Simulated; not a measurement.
What moves the field gradients of ZnSeO4?

Cell of run 1: a Materials Project structure (computed, not necessarily an observed phase), taken as it stands.

Space group Pnma (No. 62); a = 9.0635, b = 6.7152, c = 4.9156 Å.

```csv
site,Wyckoff,site symmetry,x,y,z
Zn,4a,-1,0.0000,0.0000,0.0000
Se,4c,.m.,0.8191,0.2500,0.4709
O9,8d,1,0.8750,0.0435,0.3248
O10,4c,.m.,0.8760,0.2500,0.7921
O12,4c,.m.,0.8654,0.7500,0.9337
```

One atom of each set is listed.

All runs are DFT with the program (plane waves and PAW, scalar-relativistic unless spin–orbit coupling is named, Γ-centred meshes, Fermi–Dirac smearing where given) in this cell.

Run 1: PBE, atoms as given; 420 eV, 3×3×4 k-points, smearing 0.02 eV.
Run 2: r2SCAN, atoms as given; 500 eV, 3×3×4 k-points, smearing 0.02 eV.
Run 3: LDA, atoms as given; 420 eV, 3×3×4 k-points, smearing 0.02 eV.

| run | Zn V_zz (η) | Se V_zz (η) | O9 V_zz (η) | O10 V_zz (η) | O12 V_zz (η) |
| --- | --- | --- | --- | --- | --- |
| 1 | 6.09 (0.90) | -1.76 (0.75) | 17.56 (0.31) | 17.90 (0.23) | 17.00 (0.40) |
| 2 | ? | ? | ? | ? | ? |
| 3 | 6.09 (0.90) | -1.76 (0.65) | 17.25 (0.31) | 17.54 (0.24) | 16.67 (0.41) |

V_zz in 10²¹ V/m².

Problem. Estimate the row of run 2.

Solution. Zn: 6.17 (0.91); Se: 1.84 (0.86); O9: 18.08 (0.30); O10: 18.48 (0.21); O12: 17.63 (0.36). It lies nearest to run 1, from whose tensors on these sites it differs by 0.65 at most (largest principal value of the difference, on O12). On some sites the largest principal value moves to another axis from run to run, and the sign of V_zz can flip with it. On Se η is near 1, so the change of sign is little more than a relabelling of axes.

With these PAW files V_zz is typically within 2 to 3 % of all-electron values, but misses above 10 % occur on Zn. In runs 1, 2 the atoms aren't at the calculated equilibrium (largest force 0.40, 0.26 eV/Å). The cell isn't the equilibrium one in run 1 (calculated pressure 6 GPa), and the entry's cell may itself be off.

Timing: 3 timed runs behind this (inputs of 24 atoms) needed 53 s to 1.9 min of wall time each, on one thread of Arm Neoverse V1. Launch command: `dft run input.yaml --threads 1 --pin off --max-ram 2560MiB --backend cpu --events-out ev --progress --plain --runs-dir out`. The hosts were shared, and the program was a development build.
